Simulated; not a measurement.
## Structures of InF$_{3}$: which is lowest?

Plane-wave DFT with scalar-relativistic PAW potentials, cutoff 500 eV, Γ-centred meshes chosen by cell and gap, Gaussian smearing with energies taken to zero width. Every cell was relaxed (cell and atoms) in a run of its own, within the symmetry of its start. Functional: r2SCAN.

Relaxed structures (starts from databases or built by putting these elements on another compound's sites):
A. Pm-3m, 4 atoms in the computed cell, a = 4.137 Å; sites (symmetry × multiplicity) In m-3m × 1, F 4/mm.m × 3; start: built
B. R-3c, 8 atoms in the computed cell, a = 5.286 Å, c = 14.615 Å; sites (symmetry × multiplicity) In -3. × 6, F .2 × 18; start: database

Task: Rank them by energy. Could pressure change the order?

Result:
| structure | group | E − E(lowest) (meV/atom) | V (Å³/atom) | gap on mesh (eV) |
| --- | --- | --- | --- | --- |
| B | R-3c | 0.0 | 14.74 | 5.13 |
| A | Pm-3m | 18.2 | 17.71 | 4.91 |

B is lowest, 18 meV/atom under A. The lowest is also the densest of these, so pressure wouldn't bring one of the others in at first order. Other structures may lie lower than all of these, and vibrations aren't counted.

Timing: of two timed runs behind this (r2SCAN cell relaxation; inputs of 4 to 8 atoms), the shorter needed 5.4 s of wall time and the longer 55 s, on 1 to 2 threads of Intel Xeon 6975P-C (Granite Rapids) or Intel Xeon Platinum 8559C (Emerald Rapids). The hosts were shared with other jobs. The program was a development build.
